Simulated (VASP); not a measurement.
# BN: GW0, energies updated in G on PBEsol, bands on a path

BN, F-43m (no. 216), 2 atoms in the cell. PBEsol, GW bands on a path; PAW potentials N_GW, B_GW (PBE set).

GW scheme: evGW0; Iterations: 3; Orbital cutoff (eV): 500; Response cutoff (eV): 160; Empty bands, in units of the plane waves under the response cutoff: 1; Frequency points: 96.

## Input

INCAR.step1:
```
  PREC = Accurate
  ENCUT = 500
  ISMEAR = 0
  SIGMA = 0.05
  LASPH = T
  LREAL = F
  GGA = PS
  ALGO = Normal
  EDIFF = 1E-8
  NELM = 150
  LWAVE = T
  LCHARG = F
  KPAR = 4
```

INCAR.step2, as INCAR.step1 but for:
```
- ALGO = Normal
- NELM = 150
+ ALGO = Exact
+ NELM = 1
+ ISTART = 1
+ NBANDS = 56
+ LOPTICS = T
```

INCAR.step3:
```
  PREC = Accurate
  ENCUT = 500
  ISMEAR = 0
  SIGMA = 0.05
  LASPH = T
  LREAL = F
  GGA = PS
  ALGO = EVGW0
  NBANDS = 56
  NBANDSGW = 12
  ENCUTGW = 160
  NOMEGA = 96
  PRECFOCK = Fast
  ISTART = 1
  LWAVE = F
  LCHARG = F
  NELMGW = 3
  OMEGAMAX = 20
  KPAR = 4
```

KPOINTS:
```
k-points
0
Gamma
  6 6 6
```

KPOINTS_OPT:
```
path GXWKGLUWLK,UX
12
line-mode
reciprocal
 0.0000000000  0.0000000000  0.0000000000  G
 0.5000000000  0.0000000000  0.5000000000  X

 0.5000000000  0.0000000000  0.5000000000  X
 0.5000000000  0.2500000000  0.7500000000  W

 0.5000000000  0.2500000000  0.7500000000  W
 0.3750000000  0.3750000000  0.7500000000  K

 0.3750000000  0.3750000000  0.7500000000  K
 0.0000000000  0.0000000000  0.0000000000  G

 0.0000000000  0.0000000000  0.0000000000  G
 0.5000000000  0.5000000000  0.5000000000  L

 0.5000000000  0.5000000000  0.5000000000  L
 0.6250000000  0.2500000000  0.6250000000  U

 0.6250000000  0.2500000000  0.6250000000  U
 0.5000000000  0.2500000000  0.7500000000  W

 0.5000000000  0.2500000000  0.7500000000  W
 0.5000000000  0.5000000000  0.5000000000  L

 0.5000000000  0.5000000000  0.5000000000  L
 0.3750000000  0.3750000000  0.7500000000  K

 0.6250000000  0.2500000000  0.6250000000  U
 0.5000000000  0.0000000000  0.5000000000  X
```

POSCAR:
```
BN
1.0
    0.0000000000      1.8130010000      1.8130010000
    1.8130010000      0.0000000000      1.8130010000
    1.8130010000      1.8130010000      0.0000000000
N B
1 1
Direct
    0.2500000000      0.2500000000      0.2500000000
    0.0000000000      0.0000000000      0.0000000000
```

Commands (each step's output is kept before the next begins):
```
cat potpaw_PBE.64/N_GW/POTCAR potpaw_PBE.64/B_GW/POTCAR > POTCAR
cp INCAR.step1 INCAR
mpirun -np 4 vasp_std > vasp.out
rm KPOINTS_OPT
cp INCAR.step2 INCAR
mpirun -np 4 vasp_std > vasp.out
cp INCAR.step3 INCAR
mpirun -np 4 vasp_std > vasp.out
```

## Result

- Quasiparticle gap on the path (eV): 6.18
- Starting gap on the path (eV): 4.27
- Direct quasiparticle gap on the path (eV): 11.22
- Direct starting gap on the path (eV): 8.72
- Correction of the gap between the band edges on the mesh (eV): 1.91
- Shift of the valence top (eV): -0.95
- Shift of the conduction bottom (eV): 0.97

Band edges at the points of the path that lie on the mesh, from the valence top (eV):

| point | highest filled, start | highest filled, quasiparticle | lowest empty, start | lowest empty, quasiparticle |
|---|---|---|---|---|
| G | 0.00 | 0.00 | 8.72 | 11.22 |
| X | -4.90 | -5.39 | 4.27 | 6.18 |
| L | -1.94 | -2.15 | 9.97 | 12.20 |

The bands on the path are those of PBEsol moved by quasiparticle shifts. At path points that lie on the mesh the shifts are the computed ones, and between them they are interpolated.

VASP 6.6.1 took 51 s on 4 cores (Intel Xeon Platinum 8259CL @ 2.50GHz (Skylake/Cascade Lake)), a shared host.
